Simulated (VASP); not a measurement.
GaP:

```
Ga P
1.0
     3.84172    0.00000    0.00000
    -1.92086    3.32703    0.00000
     0.00000    0.00000    6.33293
Ga P
2 2
Direct
  0.33333 0.66667 0.00005
  0.66667 0.33333 0.50005
  0.33333 0.66667 0.37395
  0.66667 0.33333 0.87395
```

Measurements of this composition are mostly on another form, of space group No. 216.

| Property | Result |
| --- | --- |
| Program | VASP 6.6.1 |
| Task | relaxation of cell and atoms |
| Functional | optB88-vdW |
| Potentials or basis | VASP PAW PBE potentials, release 64 (Ga_d, P) |
| Cutoff | 600 eV |
| k mesh | 8 × 8 × 4 |
| Occupations | fermi-dirac, width 0.05 eV |
| Spin | no spin polarisation |

At the start: pressure 2.2 GPa; volume 20.24 Å³/atom.

Problem. Where does the relaxation end?

Solution. Over 5 steps the energy falls by 3.6 meV/atom and the volume is 20.78 Å³/atom (+2.7 %); space group P6_3mc (No. 186, to 0.05 Å).

Step by step:
```
step  energy change (eV)  largest force (eV/Å)  pressure (GPa)  volume (Å³)
   1              0.0000                0.0135            2.18        80.94
   2             -0.0110                0.0043           -0.94        84.21
   3             -0.0144                0.0019            0.01        83.11
   4             -0.0144                0.0013           -0.04        83.16
   5             -0.0144                0.0023            0.02        83.10
```

Final structure:
```
CELL_PARAMETERS angstrom
3.87423 0.00000 0.00000
-1.93712 3.35518 0.00000
0.00000 0.00000 6.39319
ATOMIC_POSITIONS crystal
Ga 0.33333 0.66667 0.00013
Ga 0.66667 0.33333 0.50013
P 0.33333 0.66667 0.37387
P 0.66667 0.33333 0.87387
```

Caveat: the PAW data sets were made with another functional, which shifts forces and pressure a little.

Time and hardware: the optB88-vdW cell relaxation behind this (4 atoms in its input) needed 5.7 min on one MPI rank of AMD EPYC 9R45 (Zen 5). Command: `mpirun -np 1 vasp_std > vasp.out`. The host was shared with other jobs.
